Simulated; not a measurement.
Substitutions in Cd

Computed with an electronic-structure code, DFT PBE, scalar-relativistic, plane waves, PAW. (420 eV cutoff, 18×18×4 k-mesh, Gaussian smearing of 0.10 eV, no spin polarisation)

The relaxed crystal:

```
Cd
1.0
     3.03202    0.00000    0.00000
    -1.51601    2.62581    0.00000
     0.00000    0.00000   11.53930
Cd
4
Direct
  0.00000 0.00000 0.00000
  0.33333 0.66667 0.25000
  0.00000 0.00000 0.50000
  0.66667 0.33333 0.75000
```

Each substitution replaces an element on all its sites; cell and atoms are then relaxed within the symmetry of the start. The crystals needn't be the stable forms of their compositions. Lengths are those of the primitive cell. Mesh and smearing follow each crystal's size and gap, and collinear spin was kept, from parallel moments, in Ni alone; the others ran without spin polarisation.

Spin-orbit coupling is left out, which matters for the bands and energies of heavy elements.

(1) Give the relaxed structure after Cd→Ni.

(2) Give the relaxed structure after Cd→Pb.

## Answers

(1)
```
Ni
1.0
     2.48480    0.00000    0.00000
    -1.24240    2.15190    0.00000
     0.00000    0.00000    8.15448
Ni
4
Direct
  0.00000 0.00000 0.00000
  0.33333 0.66667 0.25000
  0.00000 0.00000 0.50000
  0.66667 0.33333 0.75000
```
It takes space group P6_3/mmc (No. 194, hexagonal). The conventional cell has a = 2.485 Å, b = 2.485 Å, c = 8.154 Å, α = 90.00°, β = 90.00°, γ = 120.00°. Around Ni (site symmetry -3m) lie 12 Ni at 2.48 to 2.49 Å. Ni (site symmetry -6m2) is surrounded by 12 Ni at 2.48 to 2.49 Å.

(2)
```
Pb
1.0
     3.56234    0.00000    0.00000
    -1.78117    3.08508    0.00000
     0.00000    0.00000   11.62667
Pb
4
Direct
  0.00000 0.00000 0.00000
  0.33333 0.66667 0.25000
  0.00000 0.00000 0.50000
  0.66667 0.33333 0.75000
```
Symmetry: P6_3/mmc, No. 194, hexagonal system. Conventional cell: a = 3.562 Å, b = 3.562 Å, c = 11.627 Å, α = 90.00°, β = 90.00°, γ = 120.00°. Pb (site symmetry -3m) has 12 Pb at 3.56 Å as nearest neighbours. Around Pb (site symmetry -6m2) lie 12 Pb at 3.56 Å.

Time and hardware: 5 of the runs behind this (PBE cell relaxation; inputs of 4 atoms) took 78 s to 4.4 min of wall time each (median 1.9 min), on one thread of Intel Xeon Platinum 8259CL (Skylake/Cascade Lake). Launch command: `dft run input.yaml --threads 1 --pin off --max-ram 2560MiB --backend cpu --events-out ev --progress --plain --runs-dir out`. The hosts were shared, so the times are rough. The program was a development build.
